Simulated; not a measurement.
YPO4, one structure, two calculations

Cell: a COD entry, ions relaxed with PBE at fixed cell.

Space group I4_1/amd:1 (No. 141); a = 6.8947, c = 6.0276 Å.

```
site  Wyckoff  site symmetry       x       y       z
   Y       4a           -4m2  0.0000  0.5000  0.2500
   P       4b           -4m2  0.0000  0.0000  0.5000
   O      16h            .m.  0.5000  0.3242  0.8396
```

One atom of each set is listed; the run and its k-mesh use a cell of 12 atoms with edges of 5.73, 5.73, 5.73 Å.

First run. Computed with an electronic-structure code: DFT, PBE, plane waves and PAW, scalar-relativistic, 420 eV cutoff, Γ-centred 5×5×5 k-points, Fermi–Dirac smearing 0.02 eV.

```csv
site,V_zz (10²¹ V/m²),η
Y,-2.47,0.00
P,-0.68,0.00
O,9.11,0.18
```

Second run. The same atoms and settings, except that spin–orbit coupling is included (fully relativistic PAW files).

Q: Given the first result, estimate the second.

A: 

```
site   V_zz     η  change of V_zz
   Y  -2.47  0.00            0.00
   P  -0.68  0.00            0.00
   O   9.11  0.18            0.00
```

No V_zz moves by more than 0.01.

Of two timed runs behind this (inputs of 12 atoms), the shorter took 33 s of wall time and the longer 1.7 min, on one thread of Arm Neoverse V1. Launch command: `dft run input.yaml --threads 1 --pin off --max-ram 2560MiB --backend cpu --events-out ev --progress --plain --runs-dir out`. The hosts were shared, and the program was a development build.
